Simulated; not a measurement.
The system is CuCl.

```xyz
4
Lattice="3.9100 0.0000 0.0000 -1.9550 3.3862 0.0000 0.0000 0.0000 6.4200" Properties=species:S:1:pos:R:3 pbc="T T T"
Cu    1.9550    1.1287    3.2100
Cu    0.0000    2.2574    0.0000
Cl    1.9550    1.1287    5.6817
Cl    0.0000    2.2574    2.4717
```

Base run:

- Program: an electronic-structure code
- Functional: PBEsol
- Potentials or basis: all-electron LAPW, scalar-relativistic
- Cutoff: 256 eV (chosen from the basis error)
- Basis error allowed: 0.002 eV/atom
- k mesh: 8 × 8 × 4
- Occupations: fermi-dirac, width 0.05 eV
- Spin: no spin polarisation
- Hubbard terms: Cu d U = 4 eV

Its results: band gap on the k mesh 1.48 eV, direct; pressure -4.7 GPa; largest force 0.074 eV/Å.

Question: The run is repeated on the same cell with these changes: hubbard terms from Cu d U = 4 eV to none. What comes out?

Answer: Band gap on the k mesh 0.34 eV, direct; pressure -5.9 GPa; largest force 0.025 eV/Å.

The U term pushes filled and empty states of the shell apart.

Caveats: the density of states is complete only up to the lowest level of the last band computed; U is the effective U less J, on atomic orbitals that reach past the spheres (some runs).

Cost: of two timed runs behind this (inputs of 4 atoms), the shorter took 12 s of wall time and the longer 13 s, on 2 threads of Intel Xeon 6975P-C (Granite Rapids). Launch command: `dft run input.yaml --threads 2 --pin off --max-ram 8192MiB --backend cpu --events-out ev --progress --plain --runs-dir out`. The hosts were shared with other jobs. The program was a development build.
